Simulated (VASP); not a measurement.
Set up this calculation in VASP 6.6.1, as the native input.

```
Task                   : single point
Functional             : PBE
Potentials or basis    : VASP PAW PBE potentials, release 64 (Zr_sv_GW, H_GW)
Cutoff                 : 450 eV
k mesh                 : 4 × 4 × 3
Occupations            : gaussian, width 0.02 eV
Spin                   : no spin polarisation
Further INCAR settings : ALGO = Fast; EDIFF = 1e-06; NBANDS = 21
```

The structure of ZrH lies in POSCAR:

```
ZrH
1.0
    3.2427916985      0.0000000000      0.0000000000
    0.0000000000      3.2427916985      0.0000000000
    0.0000000000      0.0000000000      4.9480000000
Zr H
2 2
Direct
    0.5000000000      0.0000000000      0.5000000000
    0.0000000000      0.5000000000      0.0000000000
    0.0000000000      0.0000000000      0.2500000000
    0.0000000000      0.0000000000      0.7500000000
```

One way to write it, as run:

INCAR

```
  ALGO = Fast
  EDIFF = 1E-6
  ENCUT = 450
  GGA = PE
  ISIF = 2
  ISMEAR = 0
  LASPH = T
  LCHARG = F
  LREAL = F
  LWAVE = F
  NBANDS = 21
  NELM = 100
  PREC = Accurate
  SIGMA = 0.02
```

KPOINTS

```
k-points
0
Gamma
  4 4 3
```

Potentials or basis: VASP PAW PBE potentials, release 64 (Zr_sv_GW, H_GW).

Launch:

```bash
$ cat potpaw_PBE.64/Zr_sv_GW/POTCAR potpaw_PBE.64/H_GW/POTCAR > POTCAR
$ mpirun -np 1 vasp_std > vasp.out
```

Results of the run:

```json
{
  "Pressure": "-0.1 GPa",
  "Band gap on the k mesh": "none (metal or under the smearing width)"
}
```

Caveat: the k mesh is coarse (spacing up to 0.48 Å⁻¹), so the values aren't converged.

Run time: 10 s on 1 thread of Intel(R) Xeon(R) 6975P-C (Granite Rapids), with other jobs on the host, peak memory 0.15 GiB.
